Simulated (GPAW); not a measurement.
# Sr3SnO (Pm-3m) in GPAW: further runs

The runs below take Sr3SnO through band structure, equation of state, with optB88-vdW, GLLB-SC, BP86, vdW-DF.

All numbers are computed with GPAW 26.7.0; they aren't measurements. Logs are shortened: lines on timing, memory, paths and dates and some standing lists are left out, and cuts for length are marked. The log counts tension as positive stress, the text compression.

## Step 1: The structure

The structure is cubic, space group Pm-3m (No. 221). Conventional cell: a = 5.120 Å, b = 5.120 Å, c = 5.120 Å, α = 90.00°, β = 90.00°, γ = 90.00°. Sn (site symmetry m-3m) has 12 Sr at 3.62 Å as nearest neighbours. Sr (site symmetry 4/mmm) is surrounded by 2 O at 2.56 Å. Around O (site symmetry m-3m) lie 6 Sr at 2.56 Å.

## Step 2: Band structure, optB88-vdW, spin-orbit coupling, no magnetisation

run.py

```python
import numpy as np
from ase.dft.bandgap import bandgap
from ase.io import read, write
from gpaw import GPAW, PW
from gpaw.spinorbit import soc_eigenstates

atoms = read('Sr3SnO.cif')

calc = GPAW(mode=PW(800),
            xc={'name': 'optB88-vdW', 'backend': 'libvdwxc'},
            kpts={'size': (4, 4, 4), 'gamma': True},
            occupations={'name': 'fermi-dirac', 'width': 0.05},
            nbands=41,
            convergence={'density': 1e-05, 'energy': 1e-05},
            maxiter=150,
            legacy_gpaw=True,
            txt='gpaw.txt')
atoms.calc = calc
energy = atoms.get_potential_energy()
forces = atoms.get_forces()
calc.write('gs.gpw')
write('result.traj', atoms)
print(f'Energy: {energy:.6f} eV')
print('Forces (eV/A):')
print(forces.round(4))
print('Fermi level:', round(calc.get_fermi_level(), 4), 'eV')
print(f'Gap: {bandgap(calc)[0]:.4f} eV, direct: {bandgap(calc, direct=True)[0]:.4f} eV')

path = atoms.cell.bandpath('GXMGRX,MR', npoints=80, eps=1e-4)
bs_calc = calc.fixed_density(kpts=path, symmetry='off', nbands=66,
                             convergence={'bands': 'CBM+6.0', 'eigenstates': 1e-6}, txt='bands.txt')
bs = bs_calc.band_structure()
bs.write('bs.json')
print(f'Gap on the path: {bandgap(bs_calc)[0]:.4f} eV')

soc = soc_eigenstates(bs_calc, theta=0, phi=0)
np.savetxt('soc_bands.dat', soc.eigenvalues(), fmt='%.4f')
mesh = soc_eigenstates('gs.gpw', theta=0, phi=0)
np.savetxt('soc_mesh.dat', mesh.eigenvalues(), fmt='%.4f')
print('Fermi level with spin-orbit coupling:', round(mesh.fermi_level, 4), 'eV')
```

Sr3SnO.cif

```cif
data_Sr3SnO
_cell_length_a 5.12000000
_cell_length_b 5.12000000
_cell_length_c 5.12000000
_cell_angle_alpha 90.00000000
_cell_angle_beta 90.00000000
_cell_angle_gamma 90.00000000
_space_group_name_H-M_alt 'P1'
_space_group_name_Hall 'P 1'
_space_group_IT_number 1
loop_
_space_group_symop_operation_xyz
'x,y,z'
loop_
_atom_site_label
_atom_site_type_symbol
_atom_site_symmetry_multiplicity
_atom_site_Wyckoff_symbol
_atom_site_fract_x
_atom_site_fract_y
_atom_site_fract_z
_atom_site_occupancy
Sn1 Sn 1 a 0.0000000000 0.0000000000 0.0000000000 1
Sr1 Sr 1 a 0.5000000000 0.5000000000 0.0000000000 1
Sr2 Sr 1 a 0.5000000000 0.0000000000 0.5000000000 1
Sr3 Sr 1 a 0.0000000000 0.5000000000 0.5000000000 1
O1 O 1 a 0.5000000000 0.5000000000 0.5000000000 1
```

Potentials or basis: GPAW PAW data sets (gpaw-data 1.2.1), pw.

The run is started by

```
$ OMP_NUM_THREADS=1 python run.py
```

gpaw.txt:

```text
___ ___ ___ _ _ _
 |   |   |_  | | | |
 | | | | | . | | | |
 |__ |  _|___|_____|  26.7.0
 |___|_|

Input parameters:
  convergence: {density: 1e-05,
                energy: 1e-05}
  kpts: {gamma: True,
         size: (4, 4, 4)}
  maxiter: 150
  mode: {ecut: 800.0,
         name: pw}
  nbands: 41
  occupations: {name: fermi-dirac,
                width: 0.05}
  xc: {backend: libvdwxc,
       name: optB88-vdW}

System changes: positions, numbers, cell, pbc, initial_charges, initial_magmoms

Initialize ...

species:
  Sn:
    name:    Tin
    Z:       50.0
    valence: 14
    core:    36
    charge:  0.0  # [|e|]
    compensation charges:
      type: gauss
      rc: 0.38  # [Å]
      lmax: 2
    cutoffs:
      filter: 2.23  # [Å]
      core: 2.35  # [Å]
    projectors
    | kind |    occ | energy [eV] | rcut [Å] |
    |------|--------|-------------|----------|
    |   5s |  2.000 |     -10.538 |    1.201 |
    |   5p |  2.000 |      -3.696 |    1.270 |
    |   4d | 10.000 |     -25.845 |    1.185 |
    |    s |        |      16.674 |    1.201 |
    |    p |        |      23.515 |    1.270 |
    |    d |        |       1.367 |    1.185 |

    Using partial waves for Sn as LCAO basis

  Sr:
    name:    Strontium
    Z:       38.0
    valence: 10
    core:    28
    charge:  0.0  # [|e|]
    compensation charges:
      type: gauss
      rc: 0.40  # [Å]
      lmax: 2
    cutoffs:
      filter: 2.39  # [Å]
      core: 1.85  # [Å]
    projectors
    | kind |    occ | energy [eV] | rcut [Å] |
    |------|--------|-------------|----------|
    |   4s |  2.000 |     -40.883 |    1.291 |
    |   5s |  2.000 |      -3.525 |    1.291 |
    |   4p |  6.000 |     -22.826 |    1.291 |
    |    p |        |       4.386 |    1.291 |
    |    d |        |       0.000 |    1.254 |

    Using partial waves for Sr as LCAO basis

  O:
    name:    Oxygen
    Z:       8.0
    valence: 6
    core:    2
    charge:  0.0  # [|e|]
    compensation charges:
      type: gauss
      rc: 0.21  # [Å]
      lmax: 2
    cutoffs:
      filter: 1.17  # [Å]
      core: 0.83  # [Å]
    projectors
    | kind |    occ | energy [eV] | rcut [Å] |
    |------|--------|-------------|----------|
    |   2s |  2.000 |     -23.961 |    0.688 |
    |   2p |  4.000 |      -9.029 |    0.598 |
    |    s |        |       3.251 |    0.688 |
    |    p |        |      18.182 |    0.598 |
    |    d |        |       0.000 |    0.619 |

    Using partial waves for O as LCAO basis

Reference energy: -429541.855632  # eV

Spin-paired calculation

Convergence criteria:
 Maximum [total energy] change in last 3 cyles: 1e-05 eV / valence electron
 Maximum integral of absolute [dens]ity change: 1e-05 electrons / valence electron
[... 28 lines left out ...]
  (-1  0  0)  (-1  0  0)  ( 1  0  0)  ( 1  0  0)  ( 0  0  1)  ( 0  0  1)
  ( 0  1  0)  ( 0 -1  0)  ( 0  0  1)  ( 0  0 -1)  ( 1  0  0)  (-1  0  0)

  ( 0 -1  0)  ( 0 -1  0)  ( 0 -1  0)  ( 0 -1  0)  (-1  0  0)  (-1  0  0)
  ( 0  0 -1)  ( 0  0 -1)  (-1  0  0)  (-1  0  0)  ( 0  1  0)  ( 0  1  0)
  ( 1  0  0)  (-1  0  0)  ( 0  0  1)  ( 0  0 -1)  ( 0  0  1)  ( 0  0 -1)

  (-1  0  0)  (-1  0  0)  (-1  0  0)  (-1  0  0)  (-1  0  0)  (-1  0  0)
  ( 0  0  1)  ( 0  0  1)  ( 0  0 -1)  ( 0  0 -1)  ( 0 -1  0)  ( 0 -1  0)
  ( 0  1  0)  ( 0 -1  0)  ( 0  1  0)  ( 0 -1  0)  ( 0  0  1)  ( 0  0 -1)

64 k-points: 4 x 4 x 4 Monkhorst-Pack grid + [1/8,1/8,1/8]
10 k-points in the irreducible part of the Brillouin zone
       k-points in crystal coordinates                weights
   0:     0.00000000    0.00000000    0.00000000          1/64
   1:     0.25000000    0.00000000    0.00000000          6/64
   2:     0.25000000    0.25000000    0.00000000         12/64
   3:     0.25000000    0.25000000    0.25000000          8/64
   4:     0.50000000    0.00000000    0.00000000          3/64
   5:     0.50000000    0.25000000    0.00000000         12/64
   6:     0.50000000    0.25000000    0.25000000         12/64
   7:     0.50000000    0.50000000    0.00000000          3/64
   8:     0.50000000    0.50000000    0.25000000          6/64
   9:     0.50000000    0.50000000    0.50000000          1/64

Wave functions: Plane wave expansion
  Cutoff energy: 800.000 eV
  Number of coefficients (min, max): 6872, 6931
  Pulay-stress correction: 0.000000 eV/Ang^3 (de/decut=0.000000)
  Using FFTW library
  ScaLapack parameters: grid=1x1, blocksize=None
  Wavefunction extrapolation:
    Improved wavefunction reuse through dual PAW basis

Occupation numbers: Fermi-Dirac:
  width: 0.0500  # eV

Eigensolver
   Davidson(niter=2)

Densities:
  Coarse grid: 35*35*35 grid
  Fine grid: 70*70*70 grid
  Total Charge: 0.000000

Density mixing:
  Method: separate
  Backend: msr1
  Linear mixing parameter: 0.05
  old densities: 10
  Width of damping distribution: 1.1
  Damping of long wavelength oscillations: 20

Hamiltonian:
  XC and Coulomb potentials evaluated on a 70*70*70 grid
  Using the optB88 Exchange-Correlation functional
  External potential:
    NoExternalPotential

XC parameters: optB88 with libvdwxc
  Mode: serial
  Semilocal: GGA_X_OPTB88_VDW+LDA_C_PW with 2 nearest neighbor stencil
  Corresponding non-local functional: vdW-DF
  Local blocksize: 70 x 70 x 70
  PAW datasets: PBE

Number of atoms: 5
Number of atomic orbitals: 28
Number of bands in calculation: 41
Number of valence electrons: 50
Bands to converge: occupied

... initialized

Initializing position-dependent things.

Density initialized from atomic densities
Creating initial wave functions:
  28 bands from LCAO basis set
  13 bands from random numbers

    .------------.
   /|            |
  / |            |
 *  |            |
 |  |            |
 | Sr    O       |
 |  .--Sr--------.
 | /     Sr     /
 |/            /
 Sn-----------*

Atomic positions and initial magnetic moments

Positions:
   0 Sn     0.000000    0.000000    0.000000    ( 0.0000,  0.0000,  0.0000)
   1 Sr     2.560000    2.560000    0.000000    ( 0.0000,  0.0000,  0.0000)
   2 Sr     2.560000    0.000000    2.560000    ( 0.0000,  0.0000,  0.0000)
   3 Sr     0.000000    2.560000    2.560000    ( 0.0000,  0.0000,  0.0000)
   4 O      2.560000    2.560000    2.560000    ( 0.0000,  0.0000,  0.0000)

Unit cell:
           periodic     x           y           z      points  spacing
  1. axis:    yes    5.120000    0.000000    0.000000    35     0.1463
  2. axis:    yes    0.000000    5.120000    0.000000    35     0.1463
  3. axis:    yes    0.000000    0.000000    5.120000    35     0.1463

  Lengths:   5.120000   5.120000   5.120000
  Angles:   90.000000  90.000000  90.000000

Effective grid spacing dv^(1/3) = 0.1463

iter:   1  -140.702029
iter:   2  -140.140768   -1.28  -1.17
iter:   3  -138.743812   -1.36  -1.22
iter:   4  -138.752974   -2.65  -1.53
iter:   5  -138.767810   -2.90  -1.82
iter:   6  -138.767085   -3.96  -2.47
iter:   7  -138.767322   -4.53  -2.93
iter:   8  -138.767319c  -5.66  -3.44
iter:   9  -138.767308c  -6.00  -3.79
iter:  10  -138.767309c  -7.42c -4.34
iter:  11  -138.767309c  -7.82c -4.74
iter:  12  -138.767309c  -9.26c -5.22c

Converged after 12 iterations.

Dipole moment: (-0.000000, -0.000000, -0.000000) |e|*Ang

Energy contributions relative to reference atoms: (reference = -429541.855632)

Kinetic:        +36.876846
Potential:      -26.469946
External:        +0.000000
XC:            -148.278280
Entropy (-ST):   -0.003726
Local:           -0.894066
SIC:             +0.000000
--------------------------
Free energy:   -138.769172
Extrapolated:  -138.767309

Non-local optB88 correlation energy: 4.850261
Semilocal GGA_X_OPTB88_VDW+LDA_C_PW energy: -395.086263
(Not including atomic contributions)
Showing only first 2 kpts
 Kpt  Band  Eigenvalues  Occupancy
  0    23      6.56842    1.90873
  0    24      6.74883    0.72343
  0    25      6.74883    0.72343
  0    26      6.74883    0.72343

  1    23      6.13133    1.99998
  1    24      6.13133    1.99998
  1    25      7.06419    0.00206
  1    26      7.51855    0.00000

Fermi level: 6.72044

No gap
No difference between direct/indirect transitions

Forces in eV/Ang:
  0 Sn    0.00000    0.00000    0.00000
  1 Sr    0.00000    0.00000    0.00000
  2 Sr    0.00000    0.00000    0.00000
  3 Sr    0.00000    0.00000    0.00000
  4 O    -0.00000   -0.00000   -0.00000

Writing to gs.gpw (mode='')
```

stdout:

```text
Energy: -138.767309 eV
Forces (eV/A):
[[ 0.  0.  0.]
 [ 0.  0.  0.]
 [ 0.  0.  0.]
 [ 0.  0.  0.]
 [-0. -0. -0.]]
Fermi level: 6.7204 eV
Gap: 0.0000 eV, direct: 0.0000 eV
Gap on the path: 0.0000 eV
Fermi level with spin-orbit coupling: 6.7303 eV
```

It took 7.2 min on 1 thread of Arm Neoverse V1, shared host; peak memory 1.2 GiB.

Results:

```
Free energy             : -138.7692 eV
Band gap along the path : none (metal or under the smearing width)
```

Levels at the corners of the path, in eV from the Fermi level:
| point | band 48 | band 49 | band 50 | band 51 | band 52 | band 53 |
| --- | --- | --- | --- | --- | --- | --- |
| Γ | -0.16 | -0.16 | -0.16 | 0.16 | 0.16 | 0.16 |
| X | -1.01 | -0.78 | -0.78 | 1.09 | 1.09 | 1.12 |
| M | -1.97 | -1.19 | -1.19 | 1.60 | 1.60 | 2.19 |
| Γ | -0.16 | -0.16 | -0.16 | 0.16 | 0.16 | 0.16 |
| R | -1.03 | -1.03 | -1.03 | 0.83 | 0.83 | 0.85 |
| X | -1.01 | -0.78 | -0.78 | 1.09 | 1.09 | 1.12 |
| M | -1.97 | -1.19 | -1.19 | 1.60 | 1.60 | 2.19 |
| R | -1.03 | -1.03 | -1.03 | 0.83 | 0.83 | 0.85 |

Caveat: spin-orbit coupling was added after a scalar SCF, so levels and gaps hold it while energy, forces, pressure and moments don't; this program's spin-orbit splittings come out too wide for heavy elements; the PAW data sets were made with another functional, which shifts forces and pressure a little.

## Step 3: Band structure, GLLB-SC

run.py

```python
from ase.dft.bandgap import bandgap
from ase.io import read, write
from gpaw import GPAW, PW

atoms = read('Sr3SnO.cif')

calc = GPAW(mode=PW(800),
            xc='GLLBSC',
            kpts={'size': (4, 4, 4), 'gamma': True},
            occupations={'name': 'fermi-dirac', 'width': 0.05},
            nbands=41,
            convergence={'density': 1e-05, 'energy': 1e-05},
            maxiter=150,
            txt='gpaw.txt')
atoms.calc = calc
energy = atoms.get_potential_energy()
calc.write('gs.gpw')
write('result.traj', atoms)
print('Fermi level:', round(calc.get_fermi_level(), 4), 'eV')
print(f'Gap: {bandgap(calc)[0]:.4f} eV, direct: {bandgap(calc, direct=True)[0]:.4f} eV')

path = atoms.cell.bandpath('GXMGRX,MR', npoints=60, eps=1e-4)
bs_calc = calc.fixed_density(kpts=path, symmetry='off', nbands=66,
                             convergence={'bands': 'CBM+6.0', 'eigenstates': 1e-6}, txt='bands.txt')
bs = bs_calc.band_structure()
bs.write('bs.json')
print(f'Gap on the path: {bandgap(bs_calc)[0]:.4f} eV')

homo, lumo = bs_calc.get_homo_lumo()
response = calc.hamiltonian.xc.response
dxc_pot = response.calculate_discontinuity_potential(homo, lumo)
ks_gap, dxc = bs_calc.hamiltonian.xc.response.calculate_discontinuity(dxc_pot)
print(f'Kohn-Sham gap {ks_gap:.4f} eV, discontinuity {dxc:.4f} eV, gap {ks_gap + dxc:.4f} eV')
```

Sr3SnO.cif

```cif
data_Sr3SnO
_cell_length_a 5.12000000
_cell_length_b 5.12000000
_cell_length_c 5.12000000
_cell_angle_alpha 90.00000000
_cell_angle_beta 90.00000000
_cell_angle_gamma 90.00000000
_space_group_name_H-M_alt 'Pm-3m'
_space_group_name_Hall '-P 4 2 3'
_space_group_IT_number 221
loop_
_space_group_symop_operation_xyz
'x,y,z'
'-x,-y,-z'
'-y,x,z'
'y,-x,-z'
'-x,-y,z'
'x,y,-z'
'y,-x,z'
'-y,x,-z'
'x,-y,-z'
'-x,y,z'
'-y,-x,-z'
'y,x,z'
'-x,y,-z'
'x,-y,z'
'y,x,-z'
'-y,-x,z'
'z,x,y'
'-z,-x,-y'
'z,-y,x'
'-z,y,-x'
'z,-x,-y'
'-z,x,y'
'z,y,-x'
'-z,-y,x'
'-z,x,-y'
'z,-x,y'
'-z,-y,-x'
'z,y,x'
'-z,-x,y'
'z,x,-y'
'-z,y,x'
'z,-y,-x'
'y,z,x'
'-y,-z,-x'
'x,z,-y'
'-x,-z,y'
'-y,z,-x'
'y,-z,x'
'-x,z,y'
'x,-z,-y'
'-y,-z,x'
'y,z,-x'
'-x,-z,-y'
'x,z,y'
'y,-z,-x'
'-y,z,x'
'x,-z,y'
'-x,z,-y'
loop_
_atom_site_label
_atom_site_type_symbol
_atom_site_symmetry_multiplicity
_atom_site_Wyckoff_symbol
_atom_site_fract_x
_atom_site_fract_y
_atom_site_fract_z
_atom_site_occupancy
Sn1 Sn 1 a 0.0000000000 0.0000000000 0.0000000000 1
Sr1 Sr 3 c 0.5000000000 0.5000000000 0.0000000000 1
O1 O 1 b 0.5000000000 0.5000000000 0.5000000000 1
```

Potentials or basis: the program's PAW data sets (release 1.2.1) made for this functional, pw.

The run is started by

```
$ OMP_NUM_THREADS=1 python run.py
```

Run time: 4.8 min. Hardware: 1 thread of Arm Neoverse V2, shared host; peak memory 0.89 GiB.

It converged, with:

```
Band gap on the k mesh with the derivative discontinuity : 0.34 eV
Band gap of the Kohn-Sham levels                         : 0.22 eV
Derivative discontinuity                                 : 0.12 eV
```

Levels at the corners of the path, in eV from the valence-band top:
| point | band 22 | band 23 | band 24 | band 25 | band 26 | band 27 | band 28 | band 29 |
| --- | --- | --- | --- | --- | --- | --- | --- | --- |
| Γ | -3.89 | 0.00 | 0.00 | 0.00 | 0.22 | 0.22 | 1.24 | 1.24 |
| X | -3.98 | -2.79 | -0.77 | -0.77 | 1.44 | 1.86 | 2.59 | 2.98 |
| M | -4.08 | -1.96 | -1.96 | -1.06 | 1.98 | 2.84 | 2.84 | 2.86 |
| Γ | -3.89 | 0.00 | 0.00 | 0.00 | 0.22 | 0.22 | 1.24 | 1.24 |
| R | -5.09 | -1.11 | -1.11 | -1.11 | 1.26 | 1.26 | 1.26 | 3.61 |
| X | -3.98 | -2.79 | -0.77 | -0.77 | 1.44 | 1.86 | 2.59 | 2.98 |
| M | -4.08 | -1.96 | -1.96 | -1.06 | 1.98 | 2.84 | 2.84 | 2.86 |
| R | -5.09 | -1.11 | -1.11 | -1.11 | 1.26 | 1.26 | 1.26 | 3.61 |

Caveat: the GLLB-SC gap is the Kohn-Sham gap of the path plus the derivative discontinuity; a model potential gives levels but no total energy; spin-orbit coupling is left out, which moves the levels of the heavy elements. A k mesh can miss the band edges.

## Step 4: Equation of state, BP86

run.py

```python
from ase.eos import EquationOfState
from ase.io import Trajectory, read
from ase.units import GPa
from gpaw import GPAW, PW, setup_paths

setup_paths.insert(0, '.')

atoms = read('POSCAR')

traj = Trajectory('eos.traj', 'w')
volumes, energies = [], []
for x in [0.94, 0.96, 0.98, 1.0, 1.02, 1.04, 1.06]:
    a = atoms.copy()
    a.set_cell(atoms.cell * x**(1 / 3), scale_atoms=True)
    calc = GPAW(mode=PW(800),
                xc='GGA_X_B88+GGA_C_P86',
                kpts={'size': (4, 4, 4), 'gamma': True},
                occupations={'name': 'fermi-dirac', 'width': 0.05},
                nbands=41,
                convergence={'density': 1e-05, 'energy': 1e-05},
                maxiter=150,
                txt=f'eos-{x:.2f}.txt')
    a.calc = calc
    energies.append(a.get_potential_energy(force_consistent=True))
    volumes.append(a.get_volume())
    p = -a.get_stress()[:3].mean() / GPa
    calc.write(f'eos-{x:.2f}.gpw')
    traj.write(a)
    print(f'{x:.2f} {volumes[-1]:10.4f} A^3 {energies[-1]:14.6f} eV {p:9.3f} GPa', flush=True)

v0, e0, B = EquationOfState(volumes, energies, eos='birchmurnaghan').fit()
print(f'V0 = {v0:.4f} A^3, E0 = {e0:.6f} eV, B0 = {B / GPa:.2f} GPa')
```

POSCAR

```
Sr3SnO
1.0
    5.1200000000      0.0000000000      0.0000000000
    0.0000000000      5.1200000000      0.0000000000
    0.0000000000      0.0000000000      5.1200000000
Sn Sr O
1 3 1
Direct
    0.0000000000      0.0000000000      0.0000000000
    0.5000000000      0.5000000000      0.0000000000
    0.5000000000      0.0000000000      0.5000000000
    0.0000000000      0.5000000000      0.5000000000
    0.5000000000      0.5000000000      0.5000000000
```

Potentials or basis: PAW data sets generated in the run's folder for this functional, pw.

The run is started by

```
$ gpaw-setup -f GGA_X_B88+GGA_C_P86 O Sn Sr
$ OMP_NUM_THREADS=1 python run.py
```

Run time: 5.7 min. Hardware: 1 thread of Arm Neoverse V2, shared host; peak memory 0.56 GiB.

Results (log left out):

```yaml
Equilibrium_volume: 27.69 Å³/atom
Bulk_modulus: 45 GPa
Pressure_derivative_of_the_bulk_modulus: 4.4
```

Energy against volume, from the lowest point:
```tsv
volume (Å³/atom)	energy (meV/atom)
25.233	35.79
25.770	20.94
26.307	10.34
26.844	3.57
27.380	0.24
27.917	0.00
28.454	2.55
```

Zero-point motion and thermal expansion aren't in these numbers.

(Continued in part 2 of 2.)
